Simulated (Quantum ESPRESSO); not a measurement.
Ag: equation of state with LDA

Crystal: Ag.

```
CELL_PARAMETERS angstrom
0.00000 2.04275 2.04275
2.04275 0.00000 2.04275
2.04275 2.04275 0.00000
ATOMIC_POSITIONS crystal
Ag 0.00000 0.00000 0.00000
```

- Program: Quantum ESPRESSO 7.5
- Task: equation of state
- Functional: LDA
- Potentials or basis: GBRV 1.5 LDA
- Cutoff: 612 eV
- Density cutoff: 4898 eV
- k mesh: 11 × 11 × 11
- Occupations: fermi-dirac, width 0.05 eV
- Spin: no spin polarisation
- Form of the LDA correlation: PZ81
- Mixing beta: 0.5
- Most SCF iterations: 120
- SCF threshold: 2e-10 Ry

```yaml
Equilibrium_volume: "16.03 Å³/atom (rough: see the caveat)"
Bulk_modulus: 141 GPa (rough)
```

Energy against volume, from the lowest point:
```
volume (Å³/atom)  energy (meV/atom)
          16.025               0.00
          16.366               3.08
          16.707              11.60
          17.048              24.97
          17.389              42.52
          17.730              63.49
          18.071              87.58
```

All runs of the series together: 42 s on 1 thread of Arm Neoverse V2 (shared host).

Caveat: the minimum lies near or beyond the end of the volumes run.
